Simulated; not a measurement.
## Ta₂Be₁₇: do the settings matter for the field gradients?

Cell: a Materials Project structure (computed, not necessarily an observed phase), atoms as given.

Space group R-3m:H (No. 166); a = 7.3549, c = 10.7015 Å, γ = 120.00°.

| site | Wyckoff | site symmetry | x | y | z |
| --- | --- | --- | --- | --- | --- |
| Ta | 6c | 3m | 0.0000 | 0.0000 | 0.8404 |
| Be3 | 6c | 3m | 0.0000 | 0.0000 | 0.5991 |
| Be5 | 9e | .2/m | 0.1667 | 0.3333 | 0.3333 |
| Be8 | 18g | .2 | 0.0000 | 0.7043 | 0.5000 |
| Be14 | 18h | .m | 0.6610 | 0.8305 | 0.6779 |

One atom of each set is listed; the run and its k-mesh use a cell of 19 atoms with edges of 5.55, 5.55, 5.55 Å.

Reference run. Level of theory: DFT, PBE, plane waves and PAW, scalar-relativistic, 420 eV cutoff, Γ-centred 6×6×6 k-points, Fermi–Dirac smearing 0.05 eV.

Problem. The input is changed as follows: `hamiltonian.pseudopotentials`: {kind: paw} → {kind: paw, source: jth}. What happens to V_zz (10²¹ V/m²) and η?

Solution. 

```tsv
site	V_zz reference	η reference	V_zz changed	η changed
Ta	2.77	0.00	2.23	0.00
Be3	-0.23	0.00	-0.24	0.00
Be5	0.15	0.20	0.17	0.20
Be8	0.27	0.94	0.31	0.86
Be14	0.096	0.57	0.11	0.18
```

The largest change of V_zz is on Ta, from 2.77 to 2.23. In per cent, |V_zz| changes by -20 on Ta (all sites that start above 2). The cutoff that the program takes moves with it, from 420 to 1290 eV. The changed run reads another set of PAW files, with 94 valence electrons a neutral cell instead of 60. SCF iterations: 6 and 8. New warnings: radial quadrature taken.

On the reference run: With no gap above 0.1 eV, as in a metal, the gradients converge slowly in k; expect changes of a tenth or more on a denser mesh. Without spin–orbit coupling the gradients at and beside Ta can be off by some per cent, at some sites by more. With these PAW files V_zz is typically within 2 to 3 % of all-electron values, but misses above 10 % occur on Ta.

Time and hardware: one of the runs behind this (19 atoms in its input), took 23 s of wall time on one thread of Arm Neoverse V2. Command: `dft run input.yaml --threads 1 --pin off --max-ram 2560MiB --backend cpu --events-out ev --progress --plain --runs-dir out`. The host was shared, and the program was a development build.
